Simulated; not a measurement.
Crystal: MnS.

```xyz
2
Lattice="0.0000 2.4735 2.4735 2.4735 0.0000 2.4735 2.4735 2.4735 0.0000" Properties=species:S:1:pos:R:3 pbc="T T T"
Mn    0.0000    0.0000    0.0000
S     3.7102    3.7102    3.7102
```

The cell is a database's computed one.

Program: an electronic-structure code. Alike in all runs: potentials or basis built-in PAW; spin collinear, ferromagnetic start; cell as given.

Task: Order these runs on this cell by their pressure, lowest first.
A. level r2SCAN; k mesh 9 × 9 × 9; cutoff (eV) 500; smearing fermi-dirac 0.05 eV; points for each segment of the path 14; mesh quality not flagged
B. level r2SCAN50; k mesh 5 × 5 × 5; cutoff (eV) 500; smearing fermi-dirac 0.05 eV; points for each segment of the path 4; mesh quality coarse
C. level PBE; k mesh 9 × 9 × 9; cutoff (eV) 420; smearing gaussian 0.027 eV; mesh quality not flagged
D. level revPBE; k mesh 9 × 9 × 9; cutoff (eV) 420; smearing fermi-dirac 0.05 eV; points for each segment of the path 14; mesh quality not flagged

Result: C (2.9 GPa), D (5.4 GPa), A (33.4 GPa), B (67.4 GPa).

Caveats: some runs use coarse meshes; the PAW data sets come from PBE, with cores solved anew for the run's functional, which leaves a small shift of forces and pressure (some runs); the moment fell far below its start of 4 μB, so a state of higher moment may lie lower in energy (some runs); the starting moments weren't kept (some runs); the magnetic or orbital state may not be the lowest (some runs); the pressure on the cell as given is tens of GPa (some runs); a cell with one magnetic atom can't hold antiferromagnetic order, which such compounds often take (some runs).

Wall times with 2 atoms in the input: PBE single point, 9.9 s; revPBE band structure, 22 s; r2SCAN band structure, 31 s; r2SCAN50 band structure, 10 min. They ran on 2 threads of Intel Xeon at 2.5 GHz (Skylake/Cascade Lake). Launch command: `dft run input.yaml --threads 2 --pin off --max-ram 5632MiB --backend cpu --events-out ev --progress --plain --runs-dir out`. Each time covers all that its run computed. The hosts were shared with other jobs. The program was a development build.
